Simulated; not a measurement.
Carriers in NaH (Fm-3m)

```
CELL_PARAMETERS angstrom
0.00000 2.39722 2.39722
2.39722 0.00000 2.39722
2.39722 2.39722 0.00000
ATOMIC_POSITIONS crystal
Na 0.00000 0.00000 0.00000
H 0.50000 0.50000 0.50000
```

The conventional cell has a = 4.794 Å, b = 4.794 Å, c = 4.794 Å, α = 90.00°, β = 90.00°, γ = 90.00°. Around Na (atom 1) lie 6 H at 2.40 Å. H (atom 2) has 6 Na at 2.40 Å as nearest neighbours.

Unless marked otherwise, the numbers come from r²SCAN, all-electron LAPW, scalar-relativistic. k mesh 8×8×8, fixed occupations, basis error target 1 meV/atom. The cell was relaxed by PAW under this functional, which moved its volume by -5 % from the database entry's.

Extrema are searched on a 14×14×14 mesh and refined by Newton steps; masses come from band slopes 0.005 Å⁻¹ away, 1/m* = (1/ħ²) d²E/dk², negative for holes (the finite step makes the lightest masses up to about 3 % heavy). k is in units of the reciprocal vectors.

(1) Where are the band edges, and is the gap direct?

(2) What are the electron masses at the edge?

(3) What are the hole masses at the edge?

(4) Along the Cartesian direction 001 the conduction slope is 0.07972 eV·Å one step out. What is it four steps out, and what does that say?

(5) What electronic dielectric constant and refractive index follow from the same bands (independent particles)?

(6) What gap does PAW give in the same cell?

(7) Cells strained by ±0.5 % (all lengths, zz alone, equal engineering shears γ in yz, zx, xy; ions relaxed) give deformation potentials. How do the edge levels move, in eV per unit strain against the centre of the top valence set?

Results:

(1) The valence maximum lies at W (0.250, -0.500, -0.250) and the conduction minimum at L (0.000, 0.000, -0.500), so the generalised Kohn-Sham gap of 4.403 eV is indirect; the least direct gap on the mesh is 5.269 eV.

(2) The principal masses are 0.236, 0.981, 0.981 mₑ. One valley has a density-of-states mass (m₁m₂m₃)^(1/3) = 0.61; 4 valleys give N^(2/3) times that, 1.54; the direction-averaged conductivity mass 3/Σ(1/mᵢ) is 0.478 mₑ.

(3) The principal masses are 1.18, 1.18, 3.76 mₑ. One valley has a density-of-states mass (m₁m₂m₃)^(1/3) = 1.73; 6 valleys give N^(2/3) times that, 5.72; the direction-averaged conductivity mass 3/Σ(1/mᵢ) is 1.53 mₑ.

(4) 0.3187 eV·Å, 3.998 times the first; a parabola would give 4, so the band is nearly parabolic here.

(5) ε∞ = (2.83, 2.83, 2.83), so n ≈ √ε∞ = 1.68 (mean over directions) well under the gap and the normal reflectivity is ((n − 1)/(n + 1))² = 0.065. Local fields, left out here, lower ε∞ by several per cent.

(6) 4.401 eV, -2 meV from the LAPW value.

(7) 

```json
{"point": "Gamma", "k": "0.00 0.00 0.00", "side": "valence", "bands": "1", "level (eV)": "-3.644", "d/dlnV": "2.83", "d/dε_zz": "3.26", "d/dγ": "0.00*", "split/ε_zz": "–", "split/γ": "–"}
{"point": "Gamma", "k": "0.00 0.00 0.00", "side": "conduction", "bands": "1", "level (eV)": "11.635", "d/dlnV": "-9.33", "d/dε_zz": "-8.89", "d/dγ": "-0.01*", "split/ε_zz": "–", "split/γ": "–"}
{"point": "L", "k": "0.00 -0.50 0.00", "side": "valence", "bands": "1", "level (eV)": "-0.866", "d/dlnV": "0.48", "d/dε_zz": "0.91", "d/dγ": "2.26", "split/ε_zz": "–", "split/γ": "–"}
{"point": "L", "k": "0.00 -0.50 0.00", "side": "conduction", "bands": "1", "level (eV)": "4.403", "d/dlnV": "-1.81", "d/dε_zz": "-1.37", "d/dγ": "3.04", "split/ε_zz": "–", "split/γ": "–"}
{"point": "L", "k": "-0.50 -0.50 -0.50", "side": "valence", "bands": "1", "level (eV)": "-0.866", "d/dlnV": "0.48", "d/dε_zz": "0.91", "d/dγ": "-6.79", "split/ε_zz": "–", "split/γ": "–"}
{"point": "L", "k": "-0.50 -0.50 -0.50", "side": "conduction", "bands": "1", "level (eV)": "4.403", "d/dlnV": "-1.81", "d/dε_zz": "-1.37", "d/dγ": "-9.11", "split/ε_zz": "–", "split/γ": "–"}
{"point": "W", "k": "-0.25 -0.50 -0.75", "side": "valence", "bands": "1", "level (eV)": "0.000", "d/dlnV": "0.00", "d/dε_zz": "0.00", "d/dγ": "0.00", "split/ε_zz": "–", "split/γ": "–"}
{"point": "W", "k": "-0.25 -0.50 -0.75", "side": "conduction", "bands": "2", "level (eV)": "6.680", "d/dlnV": "-2.84", "d/dε_zz": "-3.50", "d/dγ": "0.00", "split/ε_zz": "12.30", "split/γ": "0.14"}
{"point": "W", "k": "-0.25 -0.75 -0.50", "side": "valence", "bands": "1", "level (eV)": "0.000", "d/dlnV": "0.00", "d/dε_zz": "1.30", "d/dγ": "0.00", "split/ε_zz": "–", "split/γ": "–"}
{"point": "W", "k": "-0.25 -0.75 -0.50", "side": "conduction", "bands": "2", "level (eV)": "6.680", "d/dlnV": "-2.84", "d/dε_zz": "-0.21", "d/dγ": "0.00", "split/ε_zz": "0.00", "split/γ": "0.14"}
{"point": "X", "k": "-0.50 0.00 -0.50", "side": "valence", "bands": "1", "level (eV)": "-0.169", "d/dlnV": "0.24", "d/dε_zz": "2.32", "d/dγ": "0.00*", "split/ε_zz": "–", "split/γ": "–"}
{"point": "X", "k": "-0.50 0.00 -0.50", "side": "conduction", "bands": "1", "level (eV)": "5.214", "d/dlnV": "-2.19", "d/dε_zz": "2.44", "d/dγ": "0.00*", "split/ε_zz": "–", "split/γ": "–"}
{"point": "X", "k": "-0.50 -0.50 0.00", "side": "valence", "bands": "1", "level (eV)": "-0.169", "d/dlnV": "0.24", "d/dε_zz": "-2.61", "d/dγ": "0.00*", "split/ε_zz": "–", "split/γ": "–"}
{"point": "X", "k": "-0.50 -0.50 0.00", "side": "conduction", "bands": "1", "level (eV)": "5.214", "d/dlnV": "-2.19", "d/dε_zz": "-10.13", "d/dγ": "0.00*", "split/ε_zz": "–", "split/γ": "–"}
```

Sets with another level within 0.15 eV are left out, since it mixes in under strain; the reference set stays in any case. Entries marked * vanish by symmetry to first order; what they show is the residue of the finite step. These cells use a basis error target of 0.5 meV/atom.

Keep in mind: semilocal gaps are low, and what follows the gap (onsets, screening, light masses) shifts with it; the frozen-core PAW files of the compared runs were fitted under PBE, their cores solved anew for this functional.

Cost: 12 timed runs behind this (inputs of 2 atoms) took 2.3 to 16 s of wall time each (median 4.1 s), on one thread of Arm Neoverse V2. Of these: r2SCAN band structure, 16 s. Launch command: `dft run input.yaml --threads 1 --pin off --max-ram 3072MiB --backend cpu --events-out ev --progress --plain --runs-dir out`. The hosts were shared with other jobs. The program was a development build.
